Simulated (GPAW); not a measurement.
The system is SnAs.

```
Sn As
1.0
     0.00000    2.84050    2.84050
     2.84050    0.00000    2.84050
     2.84050    2.84050    0.00000
Sn As
1 1
Direct
  0.00000 0.00000 0.00000
  0.50000 0.50000 0.50000
```

Base run:

* Program: GPAW 26.7.0
* Functional: revPBE
* Potentials or basis: the program's PAW data sets (release 1.2.1) made for this functional
* Cutoff: 600 eV
* Basis: pw
* k mesh: 8 × 8 × 8
* Occupations: fermi-dirac, width 0.05 eV
* Spin: no spin polarisation

Its results: pressure 5.9 GPa.

The run is repeated on the same cell with these changes: functional from revPBE to BLYP; potentials or basis from the program's PAW data sets (release 1.2.1) made for this functional to PAW data sets generated in the run's folder for this functional. What comes out?

Pressure 10.0 GPa.

Wall times with 2 atoms in the input: BLYP band structure, 44 s; revPBE band structure, 44 s. They ran on one thread of Arm Neoverse V1. This isn't a like-for-like benchmark. The hosts were shared with other jobs.
